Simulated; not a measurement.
KIO₃: vacancy migration on the O sublattice

The calculation used DFT PBE, scalar-relativistic, plane waves, PAW. The runs took a 420 eV cutoff, a Γ-centred 3×3×3 mesh and Gaussian smearing (0.05 eV). No spin polarisation.

The perfect supercell:

```
K I O
1.0
    -6.29744   -3.63583    2.77249
     6.29744   -3.63583    2.77249
     0.00000    7.27166    2.77249
K I O
4 4 12
Direct
  0.49041 0.49041 0.49041
  0.99041 0.99041 0.49041
  0.99041 0.49041 0.99041
  0.49041 0.99041 0.99041
  0.00441 0.00441 0.00441
  0.50441 0.50441 0.00441
  0.50441 0.00441 0.50441
  0.00441 0.50441 0.50441
  0.05266 0.32783 0.32792
  0.55266 0.82783 0.32792
  0.55266 0.32783 0.82792
  0.05266 0.82783 0.82792
  0.32783 0.32792 0.05266
  0.82783 0.82792 0.05266
  0.82783 0.32792 0.55266
  0.32783 0.82792 0.55266
  0.32792 0.05266 0.32783
  0.82792 0.55266 0.32783
  0.82792 0.05266 0.82783
  0.32792 0.55266 0.82783
```

Atom 9 (O) is removed, leaving a vacancy of charge +2 (uniform background), and atom 15 jumps 2.83 Å into it. The vacancy and the half-way point are each relaxed at fixed cell, keeping their symmetry. The supercell is small.

Problem. How high does the half-way point lie?

Solution. Symmetry doesn't hold the atom half-way in this supercell: it slides off along the path as the atoms relax and falls back to its own site, so this start gives no barrier.

Cost: 2 runs of about 41 core-minutes in all, on Intel Xeon Platinum 8488C (Sapphire Rapids) (shared hosts).